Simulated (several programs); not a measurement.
Na3PS4 (I-43m) from semi-empirical methods to plane-wave DFT

Na3PS4 (I-43m) from a database of computed structures, relaxed with r2SCAN in the unnamed code, was computed with several methods. Space group I-43m (No. 217), cubic; a = 6.972 Å in the conventional setting, 21.18 Å³ an atom. Around Na lie 4 S at 2.85 Å; around P lie 4 S at 2.06 Å; around S lie 1 P at 2.06 Å and 3 Na at 2.85 Å. The values are computed, spin-unpolarised, and not measurements.

```cif
data_structure
_symmetry_space_group_name_H-M 'P 1'
_symmetry_Int_Tables_number 1
_cell_length_a 6.0382
_cell_length_b 6.0382
_cell_length_c 6.0382
_cell_angle_alpha 109.471
_cell_angle_beta 109.471
_cell_angle_gamma 109.471
_cell_volume 169.48
loop_
_atom_site_label
_atom_site_type_symbol
_atom_site_fract_x
_atom_site_fract_y
_atom_site_fract_z
_atom_site_occupancy
Na1 Na 0.00000 0.50000 0.50000 1
Na2 Na 0.50000 0.50000 0.00000 1
Na3 Na 0.50000 0.00000 0.50000 1
P1 P 0.00000 0.00000 0.00000 1
S1 S 0.34124 0.00000 0.00000 1
S2 S 0.65876 0.65876 0.65876 1
S3 S 0.00000 0.00000 0.34124 1
S4 S 0.00000 0.34124 0.00000 1
```

Gaps and times are for a single point on this cell; volume and bulk modulus come from each method's own relaxation or energy curve at fixed shape, which is too stiff where a cell has free coordinates or axes. Times are rough, from shared hosts (Arm Neoverse V1; Arm Neoverse V2), and each method has its own mesh and cell size. A double dagger marks a value from a curve with shape and coordinates held. PM6 (MOPAC), PM7 (MOPAC), GFN1-xTB (tblite), GFN2-xTB (tblite) treat a cluster of cells at its zone centre, which samples few k points: where these miss a band edge, the gap comes out too large for that reason alone. Gaps from k meshes are read at a limited set of points (mesh, symmetry points, PBE's band edges), so each method's own least gap may be somewhat smaller. xTB and the PM methods were fitted mostly to molecules, and can miss a solid's gap by electronvolts. Minimal bases can be far off for gaps. Times of the plane-wave rungs are withheld (a dash), since they come from other jobs, hosts and meshes; the meshes of hybrids and Hartree-Fock don't converge their gaps to the digits shown. GLLB-SC's gap includes the derivative discontinuity. d marks a direct gap, i an indirect one (no mark: not told apart), a dash a value that wasn't computed or didn't pass its checks.

| method | kind | gap (eV) | own volume (Å³/atom) | bulk modulus (GPa) | atoms computed | processor time |
| --- | --- | --- | --- | --- | --- | --- |
| light PBE (260 eV, its own mesh) | light plane-wave | 2.32 d | – | – | 8 | 1.7 s |
| PBE | semilocal | 2.29 d | 21.91 | 49‡ | 8 | – |
| GFN1-xTB (tblite) | tight binding | 1.67 | 19.94‡ | 63‡ | cluster | – |
| GFN2-xTB (tblite) | tight binding | 1.80 | – | – | cluster | – |
| r2SCAN | semilocal | 2.69 d | 21.18 | 54‡ | 8 | – |
| PBE/SZV (CP2K) | small basis | 1.40 i | – | – | 8 | – |
| PM6 (MOPAC) | semi-empirical | 7.74 | – | – | cluster | – |
| GLLB-SC (GPAW) | model potential | 4.15 | – | – | 8 | – |
| PM7 (MOPAC) | semi-empirical | 8.01 | – | – | cluster | – |
| PBE/DZVP (CP2K) | small basis | 2.23 d | – | – | 8 | – |
| PBE0 | hybrid | 4.11 d | – | – | 8 | – |
| HSE06 | hybrid | 3.39 d | – | – | 8 | – |

Against HSE06 (3.39 eV) the nearest gap at the points sampled is that of r2SCAN (-0.70 eV) and the farthest that of PM7 (MOPAC) (+4.62 eV). HSE06 is only a yardstick of convenience, and nearness to it can be luck.

Volumes against r2SCAN's: PBE +3.4 %.
